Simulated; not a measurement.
A 2-atom cell of CdO started from a crystallographic database, relaxed with r2SCAN, was run under altered settings. All numbers are computed, without spin polarisation but where a row says otherwise.

```
Cd O
1.0
     0.00000    2.35300    2.35300
     2.35300    0.00000    2.35300
     2.35300    2.35300    0.00000
Cd O
1 1
Direct
  0.00000 0.00000 0.00000
  0.50000 0.50000 0.50000
```

The base run's other keys:
```yaml
kpoints:
  mp_grid: { grid: [4, 4, 4] }
hamiltonian:
  xc: hse06
scf:
  occupations: { method: fermi_dirac, width: 0.02 }
  n_extra_bands: 4
```

It takes 15 iterations with 531 plane waves at 420 eV and 8 k points, and leaves a mean stress of -0.02 GPa. The gap over this mesh is 0.920 eV. It ran on 4 threads of Arm Neoverse N1, with other jobs on the host.

Outcomes, with energy and stress as changes against the base:
```csv
setting,outcome,ΔF (meV/atom),Δ mean stress (GPa),gap on the mesh (eV),iterations,wall time
"PBE hybrid, exx coeff 0.3, omega 0.5 1/Å",converged,–,+0.3,0.551,17,5.3 s
"PBE hybrid, exx coeff 0.35, omega 0.3 1/Å",converged,–,-1.5,1.221,18,5.6 s
"PBE hybrid, exx coeff 0.1, omega 0.1 1/Å",converged,–,+3.0,0.198,14,4.9 s
"PBE hybrid, exx coeff 0.2, unscreened",converged,–,+0.9,1.191,21,5.1 s
"PBE hybrid, exx coeff 1.5, omega 0.1 1/Å",refused,–,–,–,–,0.05 s
scf.n_extra_bands: 0,refused,–,–,–,–,1.4 s
```
A dash marks a value that wasn't obtained or can't be compared. Stress is positive in compression. The base took 5.2 s.

- PBE hybrid, exx coeff 0.3, omega 0.5 1/Å. That is 30 % exact exchange, screened with ω = 0.5 1/Å, against HSE06's 25 % screened at 0.208 1/Å. The mean stress moves by +0.3 GPa and the gap on the mesh by -0.368 eV (to 0.551). Totals of different functionals aren't comparable.
- PBE hybrid, exx coeff 0.35, omega 0.3 1/Å. That is 35 % exact exchange, screened with ω = 0.3 1/Å, against HSE06's 25 % screened at 0.208 1/Å. The mean stress moves by -1.5 GPa and the gap on the mesh by +0.301 eV (to 1.221). Totals of different functionals aren't comparable.
- PBE hybrid, exx coeff 0.1, omega 0.1 1/Å. That is 10 % exact exchange, screened with ω = 0.1 1/Å, against HSE06's 25 % screened at 0.208 1/Å. The mean stress moves by +3.0 GPa and the gap on the mesh by -0.722 eV (to 0.198). Totals of different functionals aren't comparable. The program warns that on this mesh the truncation of the exchange isn't bounded, so part of the change can be an error of the mesh.
- PBE hybrid, exx coeff 0.2, unscreened. That is 20 % exact exchange, at all ranges, against HSE06's 25 % screened at 0.208 1/Å. The mean stress moves by +0.9 GPa and the gap on the mesh by +0.271 eV (to 1.191). Totals of different functionals aren't comparable.
- PBE hybrid, exx coeff 1.5, omega 0.1 1/Å. It is rejected at once. Error: invalid value for `hamiltonian.xc.exx.coeff`: must be finite and in (0, 1]; got 1.5
- scf.n_extra_bands: 0. The program doesn't start. Error: inconsistent input (scf.n_extra_bands, scf.occupations.method): n_bands = 13 leaves no empty band above the 13 bands per channel that the deck's 26 electrons occupy, and the occupations search for the Fermi level (a smearing at a finite width, or tetrahedra) […]

The runs are scalar-relativistic, without spin-orbit coupling.

The stress of a hybrid is loosely converged in these runs.

The meshes of the hybrids are coarse, so their gaps aren't converged to the digits shown.
